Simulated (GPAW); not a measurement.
Crystal: MgB2.

```
Mg B
1.0
     3.08500    0.00000    0.00000
    -1.54250    2.67169    0.00000
     0.00000    0.00000    3.52300
Mg B
1 2
Direct
  0.00000 0.00000 0.00000
  0.66667 0.33333 0.50000
  0.33333 0.66667 0.50000
```

```yaml
Program: GPAW 26.7.0
Task: relaxation of cell and atoms
Functional: PBEsol
Potentials_or_basis: PAW data sets generated in the run's folder for this functional
Cutoff: 800 eV
Basis: pw
k_mesh: 7 × 7 × 6
Occupations: fermi-dirac, width 0.05 eV
Spin: no spin polarisation
```

At the start: pressure -3.3 GPa; volume 9.68 Å³/atom.

**Question.** How do energy, volume and symmetry change on relaxing?

**Answer.** Over 3 steps the energy falls by 2.1 meV/atom and the volume is 9.48 Å³/atom (-2.0 %); space group P6/mmm (No. 191, to 0.05 Å).

Step by step:
```
step  energy change (eV)  largest force (eV/Å)  pressure (GPa)  volume (Å³)
   1              0.0000                0.0000           -3.27        29.04
   2             -0.0016                0.0000           -2.83        28.96
   3             -0.0062                0.0000            0.04        28.44
```

Final structure:
```cif
data_structure
_symmetry_space_group_name_H-M 'P 1'
_symmetry_Int_Tables_number 1
_cell_length_a 3.0589
_cell_length_b 3.0589
_cell_length_c 3.5102
_cell_angle_alpha 90.000
_cell_angle_beta 90.000
_cell_angle_gamma 120.000
_cell_volume 28.44
loop_
_atom_site_label
_atom_site_type_symbol
_atom_site_fract_x
_atom_site_fract_y
_atom_site_fract_z
_atom_site_occupancy
Mg1 Mg 0.00000 0.00000 0.00000 1
B1 B 0.66667 0.33333 0.50000 1
B2 B 0.33333 0.66667 0.50000 1
```

Caveat: the real-space grid changes only in steps as the cell moves.

Run time: the PBEsol cell relaxation behind this (3 atoms in its input) took 69 s on one thread of Intel Xeon Platinum 8175M (Skylake/Cascade Lake). The host was shared with other jobs.
